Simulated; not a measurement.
## Trial inputs on InSb

The reference input for the program (plane-wave DFT with PAW):

```yaml
crystal:
  lattice:
    - [0.0, 3.3166107078, 3.3166107078]
    - [3.3166107078, 0.0, 3.3166107078]
    - [3.3166107078, 3.3166107078, 0.0]
  atoms:
    - { symbol: In, position: [0.0, 0.0, 0.0] }
    - { symbol: Sb, position: [0.25, 0.25, 0.25] }
basis:
  ecutwfc: 420
kpoints:
  mp_grid: { grid: [4, 4, 4] }
hamiltonian:
  xc: pbe
scf:
  occupations: { method: gaussian, width: 0.1 }
output:
  forces: true
  stress: true
  eigenvalues: true
```

Command:

```bash
dft run input.yaml --threads 1 --pin off --max-ram 1331MiB --backend cpu --events-out ev --progress --plain --runs-dir out
```

The run converges in 6 SCF iterations on 8 irreducible k-points: pressure 0.46 GPa, no gap.

These settings were drawn at random to show what each does; none of the numbers is a converged property of the crystal. Each trial's input is given as a difference from the reference's; energies are extrapolated to zero smearing where there is one, and pressure is positive in compression. Charged cells sit in a uniform background, and their pressures hang on that convention.

Trial 1:

```diff
 kpoints:
-  mp_grid: { grid: [4, 4, 4] }
+  mp_grid: { grid: [1, 1, 1] }
 scf:
+  mixing: { preconditioner: ldos, q_tf: 2.0 }
+  initial_density: { chi_scale: 0, normalization: atom }
+  max_iter: 59
+magnetization:
+  spin_polarized: true
+  initial_magnetization: 0.0
```

The program refuses the input:

```text
Error: inconsistent input (scf.mixing.q_tf, scf.mixing.preconditioner): is only consumed by preconditioner: auto | kerker | kerker_dos | resta | local_kerker
```

Next try, with these keys changed back:

```diff
 scf:
-  mixing: { preconditioner: ldos, q_tf: 2.0 }
-  initial_density: { chi_scale: 0, normalization: atom }
```

The run converges in 8 SCF iterations on 1 irreducible k-point: energy 6.35 eV per atom above the reference, pressure 47.89 GPa, no gap, cell moment 0.00 μB. It warns that no starting moments were given.

Trial 2 (origin moved):

```diff
 crystal:
   atoms:
-    - { symbol: In, position: [0.0, 0.0, 0.0] }
-    - { symbol: Sb, position: [0.25, 0.25, 0.25] }
+    - { symbol: In, position: [0.208, 0.431, 0.571] }
+    - { symbol: Sb, position: [0.458, 0.681, 0.821] }
 basis:
-  ecutwfc: 420
+  ecutwfc: "30 Ry"
 kpoints:
-  mp_grid: { grid: [4, 4, 4] }
+  mp_grid: { grid: [1, 1, 1], shift: [0.5, 0.5, 0.5] }
 scf:
-  occupations: { method: gaussian, width: 0.1 }
+  occupations: { method: tetrahedron_uncorrected }
+  n_extra_bands: 20
+  mixing: { beta: 0.038 }
+  max_iter: 95
```

The run converges in 8 SCF iterations on 1 irreducible k-point: energy 971 meV per atom above the reference, pressure 3.24 GPa, largest force 3.195 eV/Å, gap on the sampled k-points 1.11 eV (the reference is a metal, so it comes from the sampling or the changed settings). It warns that the cutoff lies under the recommended one, 420 eV for these potentials; that the tetrahedra were set aside for another filling of the bands.

Trial 3:

```diff
 basis:
-  ecutwfc: 420
+  ecutwfc: "19 Ry"
 hamiltonian:
-  xc: pbe
+  xc: revpbe
 scf:
-  occupations: { method: gaussian, width: 0.1 }
+  occupations: { method: fermi_dirac, width: 0.0087 }
+  mixing: { algorithm: broyden, beta: 0.033, ndim: 2 }
+  algorithm: direct_min
+  max_iter: 79
```

The run converges in 6 SCF iterations on 8 irreducible k-points: pressure 2.44 GPa, no gap. It warns that the cutoff lies under the recommended one, 420 eV for these potentials.

Trial 4:

```diff
 basis:
-  ecutwfc: 420
+  ecutwfc: "21 Ha"
 scf:
+  lower_state_search: "off"
 output:
+  efg: {}
```

The run converges in 6 SCF iterations on 8 irreducible k-points: energy 1.39 meV per atom below the reference, pressure 0.46 GPa, no gap. It warns that field gradients leave spin–orbit coupling out.

Trial 5:

```diff
 hamiltonian:
+  hubbard:
+    sites: [{ species: In, l: d, u_eff: 4.7 }]
+    projectors: ortho-atomic
+  dispersion: ts
 scf:
-  occupations: { method: gaussian, width: 0.1 }
+  occupations: { method: explicit }
+  max_iter: 50
```

The program refuses the input:

```text
Error: YAML parse error: error: line 18 column 15: hamiltonian.dispersion: `ts` is not `none`, `rvv10`, `d3bj`, `d3bjatm`, `d4` or a map `{method: …, s8: …, a1: …, a2_bohr: …}` (numbers without units, a2 in bohr) or `{method: …, functional: …}`
```

Next try, with these keys changed back:

```diff
 hamiltonian:
-  dispersion: ts
```

The program refuses the input:

```text
Error: invalid value for `scf.occupations.values`: required for method: explicit
```

Next try, with these keys changed back:

```diff
 scf:
-  occupations: { method: explicit }
+  occupations: { method: gaussian, width: 0.1 }
```

The run converges in 7 SCF iterations on 8 irreducible k-points: pressure 0.62 GPa, no gap. It warns that the count of filled bands differs between k-points. Under a U the state reached may not be the lowest.

Trial 6:

```diff
 basis:
+  ecutrho_ratio: 2
 kpoints:
-  mp_grid: { grid: [4, 4, 4] }
+  mp_grid: { grid: [2, 2, 2] }
 hamiltonian:
+  hubbard: { sites: [{ species: In, l: d, u: 5.0, j: 0.32 }] }
 scf:
+  max_iter: 30
+  convergence: { dr2_threshold: "1e-4 eV" }
```

The run converges in 8 SCF iterations on 3 irreducible k-points: pressure 6.06 GPa, no gap. It warns that the density cutoff lies under the recommended one; that the count of filled bands differs between k-points; that the SCF threshold is loose for the forces; that the SCF threshold is loose for the stress.

Trial 7:

```diff
 kpoints:
-  mp_grid: { grid: [4, 4, 4] }
+  mp_grid: { grid: [4, 4, 4], shift: [0, 0, 0.5] }
 hamiltonian:
+  dispersion: d3bjatm
```

The run converges in 6 SCF iterations on 10 irreducible k-points: pressure -1.43 GPa, largest force 0.005 eV/Å, gap on the sampled k-points 0.68 eV (the reference is a metal, so it comes from the sampling or the changed settings). It warns that the mesh lowers the symmetry.

Trial 8:

```diff
 crystal:
+  cell: [4, 4, 4]
 kpoints:
+  band_path: { path: [VBM, CBM], npoints: 5 }
 hamiltonian:
+  dispersion: d3bj
 scf:
-  occupations: { method: gaussian, width: 0.1 }
+  occupations: { method: methfessel_paxton, width: 0.39 }
+  algorithm: damped
+  max_iter: 63
```

The program refuses the input:

```text
Error: YAML parse error: error: line 9 column 3: unknown field `cell`, expected one of checkpoint, saddle_side, structure_sha256, lattice, periodic, space_group, setting, atoms, reduce_to_primitive, conventional_axes, supercell, defects, symmetry, host
```

Next try, without the unknown key:

```diff
 crystal:
-  cell: [4, 4, 4]
```

The program refuses the input:

```text
Error: YAML parse error: error: line 19 column 14: unknown variant `damped`, expected one of auto, density_mixing, direct_min
```

Next try, with these keys changed back:

```diff
 scf:
-  algorithm: damped
```

The run converges in 6 SCF iterations on 8 irreducible k-points: pressure -1.14 GPa, no gap.

Trial 9:

```diff
 crystal:
   atoms:
-    - { symbol: In, position: [0.0, 0.0, 0.0] }
-    - { symbol: Sb, position: [0.25, 0.25, 0.25] }
+    - { symbol: In, position: [0.044, 0.33, 0.569] }
+    - { symbol: Sb, position: [0.294, 0.58, 0.819] }
 basis:
-  ecutwfc: 420
+  ecutwfc: 190
 kpoints:
-  mp_grid: { grid: [4, 4, 4] }
+  mp_grid: { grid: [1, 3, 2] }
 hamiltonian:
+  hubbard: { sites: [{ species: In, l: d, u_eff: 5.3 }] }
 scf:
-  occupations: { method: gaussian, width: 0.1 }
+  occupations: { method: tetrahedron }
+  max_iter: 64
+magnetization:
+  spin_polarized: true
+  initial_magnetization: 5.0
+phonons:
+  method: fd
```

The program refuses the input:

```text
Error: invalid value for `phonons.supercell`: required by the finite-displacement method on a deck with neither qmesh nor qpoints — the diagonal repeat sets the real-space truncation of the force constants; set supercell: [n1, n2, n3], or qmesh: [n1, n2 …
```

Trial 10:

```diff
+total_charge: 1
 basis:
-  ecutwfc: 420
+  ecutwfc: "30 Ry"
+  xc_grid: 1
 hamiltonian:
-  xc: pbe
+  xc: pbesol
 scf:
+  n_extra_bands: 12
```

The run converges in 9 SCF iterations on 8 irreducible k-points: pressure 0.11 GPa (with the neutralising background of the charged cell), no gap. It warns that the cutoff lies under the recommended one, 420 eV for these potentials.

Trial 11:

```diff
 scf:
-  occupations: { method: gaussian, width: 0.1 }
+  occupations: { method: tetrahedron_uncorrected }
+  n_extra_bands: 12
+magnetization:
+  spin_polarized: true
+  initial_magnetization: 3.0
```

The run converges in 15 SCF iterations on 8 irreducible k-points: energy 0.60 meV per atom above the reference, pressure 0.46 GPa, no gap, cell moment 0.00 μB. It warns that the printed bands weren't solved further after the SCF; that the starting moments were lost.

Trial 12:

```diff
+total_charge: 1
 kpoints:
-  mp_grid: { grid: [4, 4, 4] }
+  mp_grid: { grid: [2, 2, 2] }
 hamiltonian:
+  hubbard: { sites: [{ species: In, l: d, u_eff: 3.1 }] }
 scf:
-  occupations: { method: gaussian, width: 0.1 }
+  occupations: { method: tetrahedron_uncorrected }
+  mixing: { preconditioner: ldos }
+  initial_density: { chi_scale: 0, normalization: atom }
+  convergence: { dr2_threshold: "1e-5 eV" }
+  max_iter: 75
```

The program refuses the input:

```text
Error: inconsistent input (scf.mixing.preconditioner, scf.occupations.method): ldos needs the smeared local DOS at the Fermi level to build its model. With no smearing kernel (method: fixed, a smearing width below the step floor, tetrahedron integration, or explicit occupations) the LDOS field is never tabulated …
```

Next try, with these keys changed back:

```diff
 scf:
-  mixing: { preconditioner: ldos }
-  initial_density: { chi_scale: 0, normalization: atom }
```

The run converges in 8 SCF iterations on 3 irreducible k-points: pressure 7.40 GPa (with the neutralising background of the charged cell), no gap. It warns that the printed bands weren't solved further after the SCF; that the count of filled bands differs between k-points; that the SCF threshold is loose for the forces; that the SCF threshold is loose for the stress.